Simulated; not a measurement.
# SrAs2Pd2: one candidate structure, part 2 of 2

Aim: relax SrAs2Pd2 from this start, structure listed in a database for this formula (I4/mmm, No. 139), and see where it ends.

DFT PBE, scalar-relativistic, plane waves, PAW. Earlier steps stand in the parts before.

## Step 4: Variant: ecutrho_ratio 6

Contents of input.yaml:

```yaml
crystal:
  lattice:
    - [-2.2171722525, 2.2171722525, 5.1848529242]
    - [2.2171722525, -2.2171722525, 5.1848529242]
    - [2.2171722525, 2.2171722525, -5.1848529242]
  atoms:
    - { symbol: Sr, position: [0.0, 0.0, 0.0] }
    - { symbol: As, position: [0.6246814089, 0.6246814089, 0.0] }
    - { symbol: As, position: [0.3753185911, 0.3753185911, 0.0] }
    - { symbol: Pd, position: [0.75, 0.25, 0.5] }
    - { symbol: Pd, position: [0.25, 0.75, 0.5] }
basis:
  ecutwfc: 420
  ecutrho_ratio: 6
kpoints:
  mp_grid: { grid: [12, 12, 12] }
hamiltonian:
  xc: pbe
scf:
  occupations: { method: gaussian, width: 0.1 }
output:
  forces: true
  eigenvalues: true
  stress: true
```

On the command line:

```
$ dft run input.yaml --threads 1 --pin off --max-ram 2560MiB --backend cpu --events-out ev --progress --plain --runs-dir out
```

The log of the run, cut to the lines that bear on the results:

```text
Warning: RAYON_NUM_THREADS=1 ignored (pool sized by the plan → 1); use --threads N
[...]
Pseudopotentials: kind: paw
Pseudopotential: Sr, paw, valence charge 10, recommended cutoff 420 eV (normal), Sr.paw
Pseudopotential: As, paw, valence charge 15, recommended cutoff 420 eV (normal), As.paw
Pseudopotential: Pd, paw, valence charge 18, recommended cutoff 420 eV (normal), Pd.paw
Functional definition: PBE
[...]
Crystal: 5 atoms, lattice volume = 101.952 Å³
Basis set: ecut = 420 eV, 2009 PW (Γ), exchange–correlation on 100×100×100 points (8 copies of the dense FFT grid, shifted against one another)
Bands: 46, of which v1, the nominal top of the filled ones, is band 38 counted from 1 (37 counted from 0)
Symmetry: 16 space group operations
Space group: I4/mmm (ITA 139), of the structure as read, at distance tolerance 4.7e-5 Å
k-points: 163 of 1728
[...]
SCF iter   1: F=—  HF=-27206.040634 eV  |F-HF|=—  |Δ(HF+E_count)|=         —  Δρ=3.11e-3  dr2=1.97e-2  ethr=1.77e-3  ⟨swp⟩=7.0  Hψ=31137  notcnv=0  defer=65
[...]
SCF iter   7: F=-27206.044334 eV  HF=-27206.044334 eV  |F-HF|=1.75e-9  |Δ(HF+E_count)|=   1.75e-7  Δρ=5.84e-6  dr2=4.46e-8  ethr=1.32e-10  ⟨swp⟩=10.1  Hψ=34890  notcnv=0
[...]
SCF converged after 7 iterations
Free energy (F): -27206.044334 eV
[...]
E sigma→0 (E₀):  -27206.039489 eV
Entropy (-TS):   -0.009690 eV (-1.938 meV/atom)
Fermi energy:    13.311342 eV
[...]
--- Forces (eV/Å), atoms counted from 1 ---
  atom   1  Sr    -0.00000000     0.00000000     0.00000000
  atom   2  As    -0.00000000     0.00000000     0.00381682
  atom   3  As     0.00000000     0.00000000    -0.00381682
  atom   4  Pd     0.00000000    -0.00000000     0.00000000
  atom   5  Pd    -0.00000000     0.00000000    -0.00000000
[...]
--- Stress (GPa, compression-positive) ---
        0.000950      -0.000000       0.000000
       -0.000000       0.000950      -0.000000
        0.000000      -0.000000       0.013170
  P = ⅓ Tr σ = 0.0050 GPa (0.050 kbar)
--- Band table (eV; the first three rows and the last of 163) ---
[...]
```

Wall time 33 s (1 thread of Arm Neoverse V2, shared host); peak memory 0.81 GiB.

```
    run     ending  energy change  pressure (GPa)  gap (eV)  force (eV/Å)  cycles     time
 step 3  converged              0             0.0      0.00          0.00       -  3.1 min
variant  converged   0.0 meV/atom             0.0      0.00          0.00       7     33 s
```

Changing the numerical grids leaves the energy as it was (0.0 meV/atom).

## Step 5: Results

This closing draws on all 2 parts. Changes of volume or cell count from the first structure of part 1.

Formation energies count from the elements, computed with the same settings in runs not shown here.

```
                          quantity                                                                       value
               cell (conventional)  a = 4.434 Å, b = 4.434 Å, c = 10.370 Å, α = 90.00°, β = 90.00°, γ = 90.00°
                       space group                                                            I4/mmm (No. 139)
                            volume                                                               20.39 Å³/atom
                   gap on the mesh                                                                none (metal)
formation energy from the elements                                                              -0.769 eV/atom
```

What this shows: The space group stayed I4/mmm, and from the first guess the volume went from 19.94 to 20.39 Å³/atom. With -0.77 eV/atom it lies under the elements, which doesn't yet make it stable against other compounds of them.
